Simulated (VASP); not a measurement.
# CuCl in VASP: one cell, several levels of theory, part 2 of 2

VASP 6.6.1, plane waves, PAW. Earlier steps stand in the parts before.

### 3 Single point with r2SCAN

INCAR reads:

```
ENCUT = 520.000000
SIGMA = 0.010000
EDIFF = 1.00e-07
ALGO = Normal
METAGGA = R2SCAN
PREC = Accurate
IBRION = -1
ISIF = 2
ISMEAR = 0
NBANDS = 16
NELM = 120
NSW = 0
LASPH = .TRUE.
LCHARG = .FALSE.
LWAVE = .FALSE.
LREAL = .FALSE.
```

KPOINTS reads:

```
KPOINTS created by Atomic Simulation Environment
0
Gamma
8 8 8
0 0 0
```

KPOINTS_OPT reads:

```
special points
6
Reciprocal
0.0000000000 0.0000000000 0.0000000000 1
0.4999999990 0.4999681967 -0.0000318023 1
0.6249920489 0.6249522960 0.2499602471 1
0.7499761490 0.3749284471 0.3749522981 1
0.4999840994 0.4999522971 0.4999681977 1
0.7499840988 0.4999363964 0.2499522976 1
```

POSCAR reads:

```
Cu Cl
 1.0000000000000000
     1.8942213142540580    1.0936291856893072    3.0929553592267132
    -1.8942213142540580    1.0936291856893072    3.0929553592267132
    -0.0000000000000000   -2.1872583713786140    3.0929553592267132
 Cu  Cl
   1   1
Cartesian
 -0.0000000000000000  0.0000000000000004  9.1998856453882798
  0.0000000000000000  0.0000000000000001  2.2409562283913314
```

Launch:

```sh
$ mpirun -np 1 vasp_std
```

Standard output, without the iteration lines:

```text
POSCAR found type information on POSCAR CuCl
 POSCAR found :  2 types and       2 ions
 -----------------------------------------------------------------------------
|                                                                             |
|                                                                             |
|     You enforced a specific xc type in the INCAR file but a different       |
|     I HOPE YOU KNOW WHAT YOU ARE DOING!                                     |
|                                                                             |
 -----------------------------------------------------------------------------

 LDA part: xc-table for (None), standard interpolation
 POSCAR, INCAR and KPOINTS ok, starting setup
 FFT: planning ... GRIDC
 FFT: planning ... GRID_SOFT
 FFT: planning ... GRID
 WAVECAR not read
 entering main loop
 Start KPOINTS_OPT (optional k-point list driver)
k-point batch [1-6\6]
```

OSZICAR:

```text
N       E                     dE             d eps       ncg     rms          rms(c)
DAV:   1     0.101061881684E+03    0.10106E+03   -0.84732E+03  2096   0.140E+03
DAV:   2    -0.124205780032E+02   -0.11348E+03   -0.10331E+03  2248   0.270E+02
DAV:   3    -0.216016779286E+02   -0.91811E+01   -0.90580E+01  2744   0.803E+01
DAV:   4    -0.218119162677E+02   -0.21024E+00   -0.21007E+00  2464   0.117E+01
DAV:   5    -0.218195526568E+02   -0.76364E-02   -0.76344E-02  3016   0.247E+00    0.627E+00
DAV:   6    -0.182892374038E+02    0.35303E+01   -0.50607E+00  2128   0.545E+01    0.443E+00
DAV:   7    -0.179726859346E+02    0.31655E+00   -0.88799E-01  2352   0.274E+01    0.238E+00
DAV:   8    -0.179845587959E+02   -0.11873E-01   -0.30345E-01  2488   0.135E+01    0.120E+00
DAV:   9    -0.179675257758E+02    0.17033E-01   -0.60021E-02  2720   0.700E+00    0.150E-01
DAV:  10    -0.179680984899E+02   -0.57271E-03   -0.33276E-03  2616   0.513E-01    0.119E-01
DAV:  11    -0.179678655954E+02    0.23289E-03   -0.65944E-04  2904   0.462E-01    0.705E-02
DAV:  12    -0.179677800307E+02    0.85565E-04   -0.51979E-04  3384   0.437E-01    0.757E-02
DAV:  13    -0.179677527412E+02    0.27290E-04   -0.13332E-04  2928   0.159E-01    0.403E-02
DAV:  14    -0.179677497273E+02    0.30139E-05   -0.16584E-05  3288   0.972E-02    0.948E-03
DAV:  15    -0.179677493147E+02    0.41267E-06   -0.29677E-06  3368   0.147E-02    0.508E-03
DAV:  16    -0.179677503603E+02   -0.10456E-05   -0.96833E-07  2880   0.117E-02    0.147E-03
DAV:  17    -0.179677502478E+02    0.11253E-06   -0.36857E-08  1384   0.229E-03    0.667E-04
DAV:  18    -0.179677502324E+02    0.15368E-07   -0.15153E-08  1256   0.121E-03
   1 F= -.17967750E+02 E0= -.17967750E+02  d E =-.126016E-62
       N       E                     dE             ncg
DAV:   1     0.198231656235E+04   -0.28125E+04      192
DAV:   2     0.129056461092E+04   -0.69175E+03      208
DAV:   3     0.123437915776E+04   -0.56185E+02      256
DAV:   4     0.123309134819E+04   -0.12878E+01      224
DAV:   5     0.123304764447E+04   -0.43704E-01      280
DAV:   6     0.123304591496E+04   -0.17295E-02      248
DAV:   7     0.123304586534E+04   -0.49624E-04      272
DAV:   8     0.123304586435E+04   -0.98990E-06      232
DAV:   9     0.123304586428E+04   -0.64982E-07      216
```

From OUTCAR:

```text
k-points           NKPTS =     65   k-points in BZ     NKDIM =     65   number of bands    NBANDS=     16

   NELECT =      18.0000    total number of electrons

   dimension x,y,z NGX =    28 NGY =   28 NGZ =   28
   dimension x,y,z NGXF=    56 NGYF=   56 NGZF=   56

  energy-cutoff  :      520.00
  volume of cell :       38.44
      direct lattice vectors                 reciprocal lattice vectors
     1.894221314  1.093629186  3.092955359     0.263960708  0.152397786  0.107771789
    -1.894221314  1.093629186  3.092955359    -0.263960708  0.152397786  0.107771789
     0.000000000 -2.187258371  3.092955359     0.000000000 -0.304795572  0.107771789

 k-points in reciprocal lattice and weights: KPOINTS created by Atomic Simulation Env
   0.00000000  0.00000000  0.00000000       0.002
   0.12500000  0.00000000 -0.00000000       0.012
   0.25000000  0.00000000 -0.00000000       0.012
   0.37500000  0.00000000 -0.00000000       0.012
   0.50000000  0.00000000 -0.00000000       0.006
   0.12500000  0.12500000 -0.00000000       0.012
   0.25000000  0.12500000 -0.00000000       0.023
   0.37500000  0.12500000 -0.00000000       0.023
[... 57 more k-points ...]

 E-fermi :   4.1317

 k-point     1 :       0.0000    0.0000    0.0000
  band No.  band energies     occupation
      1     -13.9930      2.00000
      2      -1.3089      2.00000
      3      -1.3089      2.00000
      4      -1.3082      2.00000
      5       2.4501      2.00000
      6       2.4501      2.00000
      7       4.0156      2.00000
      8       4.0157      2.00000
      9       4.0157      2.00000
     10       4.9700      0.00000
     11      11.2153      0.00000
     12      11.2153      0.00000
     13      11.2166      0.00000
     14      16.2687      0.00000
     15      16.2687      0.00000
     16      17.3768      0.00000

 k-point     2 :       0.1250    0.0000   -0.0000
  band No.  band energies     occupation
      1     -13.9270      2.00000
      2      -1.6127      2.00000
      3      -1.3039      2.00000
      4      -1.3034      2.00000
      5       2.4405      2.00000
      6       2.4405      2.00000
      7       3.6565      2.00000
      8       3.9380      2.00000
      9       3.9381      2.00000
     10       5.6224      0.00000
     11      10.8460      0.00000
     12      11.4305      0.00000
     13      11.4315      0.00000
     14      15.6846      0.00000
     15      15.6849      0.00000
     16      17.7419      0.00000

 k-point     3 :       0.2500    0.0000   -0.0000
  band No.  band energies     occupation
      1     -13.7613      2.00000
      2      -2.2623      2.00000
      3      -1.2947      2.00000
      4      -1.2942      2.00000
      5       2.4408      2.00000
      6       2.4410      2.00000
      7       3.1419      2.00000
      8       3.7432      2.00000
      9       3.7433      2.00000
     10       6.6729      0.00000
     11      10.4942      0.00000
     12      11.7367      0.00000
     13      11.7370      0.00000
     14      15.4583      0.00000
     15      15.4593      0.00000
     16      16.8149      0.00000

 k-point     4 :       0.3750    0.0000   -0.0000
  band No.  band energies     occupation
      1     -13.5857      2.00000
      2      -2.8382      2.00000
      3      -1.2892      2.00000
      4      -1.2889      2.00000
      5       2.4865      2.00000
      6       2.4868      2.00000
      7       2.7310      2.00000
      8       3.5220      2.00000
      9       3.5222      2.00000
     10       7.2606      0.00000
     11      10.8892      0.00000
     12      11.6891      0.00000
     13      11.6893      0.00000
     14      16.3953      0.00000
     15      16.5005      0.00000
     16      16.5020      0.00000

 k-point     5 :       0.5000    0.0000   -0.0000
  band No.  band energies     occupation
      1     -13.5097      2.00000
      2      -3.0632      2.00000
      3      -1.2881      2.00000
      4      -1.2878      2.00000
      5       2.5265      2.00000
      6       2.5268      2.00000
      7       2.5735      2.00000
      8       3.4141      2.00000
      9       3.4144      2.00000
     10       7.3668      0.00000
     11      11.3024      0.00000
     12      11.5984      0.00000
     13      11.5988      0.00000
     14      16.5117      0.00000
     15      17.7078      0.00000
     16      17.7095      0.00000

 k-point     6 :       0.1250    0.1250   -0.0000
  band No.  band energies     occupation
      1     -13.9051      2.00000
      2      -1.6474      2.00000
      3      -1.3303      2.00000
      4      -1.3299      2.00000
      5       2.3904      2.00000
      6       2.4794      2.00000
      7       3.7353      2.00000
      8       3.8130      2.00000
      9       3.8131      2.00000
     10       5.8411      0.00000
     11      10.5082      0.00000
     12      11.6518      0.00000
     13      11.6525      0.00000
     14      14.5700      0.00000
     15      16.4093      0.00000
     16      18.6848      0.00000

 k-point     7 :       0.2500    0.1250   -0.0000
  band No.  band energies     occupation
      1     -13.7726      2.00000
      2      -2.1169      2.00000
      3      -1.3466      2.00000
      4      -1.3411      2.00000
      5       2.3509      2.00000
      6       2.5035      2.00000
      7       3.2989      2.00000
      8       3.5999      2.00000
      9       3.7112      2.00000
     10       6.7698      0.00000
     11      10.0963      0.00000
     12      11.7909      0.00000
     13      12.0922      0.00000
     14      14.1131      0.00000
     15      16.3523      0.00000
     16      18.3897      0.00000

 k-point     8 :       0.3750    0.1250   -0.0000
  band No.  band energies     occupation
      1     -13.5992      2.00000
      2      -2.6449      2.00000
      3      -1.4032      2.00000
      4      -1.3337      2.00000
      5       2.3781      2.00000
      6       2.5347      2.00000
      7       2.8219      2.00000
      8       3.3981      2.00000
      9       3.5179      2.00000
     10       7.6057      0.00000
     11      10.2620      0.00000
     12      11.4768      0.00000
     13      12.1761      0.00000
     14      15.1194      0.00000
     15      17.0292      0.00000
     16      17.7111      0.00000

[... the tables of k-points 9 to 65 left out ...]

  Total        0.0172035      0.0172035      0.0179295      0.0000000      0.0000000     -0.0000000
  in kB        0.7169719      0.7169719      0.7472281      0.0000000      0.0000000     -0.0000000
  external PRESSURE =       0.7270573 kB  Pullay stress =       0.0000000 kB

 POSITION                                       TOTAL-FORCE (eV/Angst)
 -----------------------------------------------------------------------------------
      0.00000      0.00000      9.19989         0.000000     -0.000000     -0.001325
      0.00000      0.00000      2.24096         0.000000      0.000000      0.001325
 -----------------------------------------------------------------------------------
    total drift:                                0.000000      0.000000     -0.004266

  FREE ENERGIE OF THE ION-ELECTRON SYSTEM (eV)
  ---------------------------------------------------
  free  energy   TOTEN  =       -17.9677502324 eV

  energy  without entropy=      -17.9677502324  energy(sigma->0) =      -17.96775023
```

Hardware: 1 MPI rank of Intel Xeon Platinum 8488C, shared host.

The levels at the points of KPOINTS_OPT are read from vasprun.xml.

Band energies at the special points (eV, zero at the top of v, the last band that the electrons fill by count):

```tsv
point	v−1	v	c	c+1
Γ	0.00	0.00	0.95	7.20
X	-1.18	-1.18	3.66	4.90
U	-1.08	-0.93	4.51	5.64
K	-1.08	-0.93	4.51	5.64
L	-0.60	-0.60	3.35	7.29
W	-1.18	-0.83	5.31	5.88
```

Gap with r2SCAN: 0.95 eV, direct (Γ). Pressure: 0.07 GPa; the forces vanish within 0.01 eV/Å.

### 4 Results

The summary covers parts 1 to 2.

```
 level  gap (eV)  pressure (GPa)  unnamed: gap (eV)  unnamed: pressure (GPa)
   PBE      0.60            2.13              0.60                    1.98
r2SCAN      0.95            0.07              0.97                   -0.01
```

**Reading.** The gap runs from 0.60 eV (PBE) to 0.95 eV (r2SCAN). A measured gap is 3.399 eV (direct; 4.2 K; a printed reference work, data compilation). The misses are: PBE -2.80, r2SCAN -2.44 eV; r2SCAN comes nearest. So large a miss can be the level of theory's own, or it may mean another phase, state or a wrong row. The calculation is for fixed nuclei; the measurement holds lattice motion too. At this one volume the pressure spans 0.1 GPa (r2SCAN) to 2.1 GPa (PBE): PBE wants the largest cell and r2SCAN the smallest. The two programs agree on the gap within 0.03 eV, far less than the spread between functionals. The two codes have different PAW datasets and cutoffs. VASP's cell holds 18 valence electrons and the unnamed code's 26.

Wall times with 2 atoms in the input: PBE single point, 38 s; r2SCAN single point, 2.4 min. They ran on one MPI rank of Intel Xeon Platinum 8488C. Each time covers all that its run computed. The machines were shared with other jobs, which can slow a run.
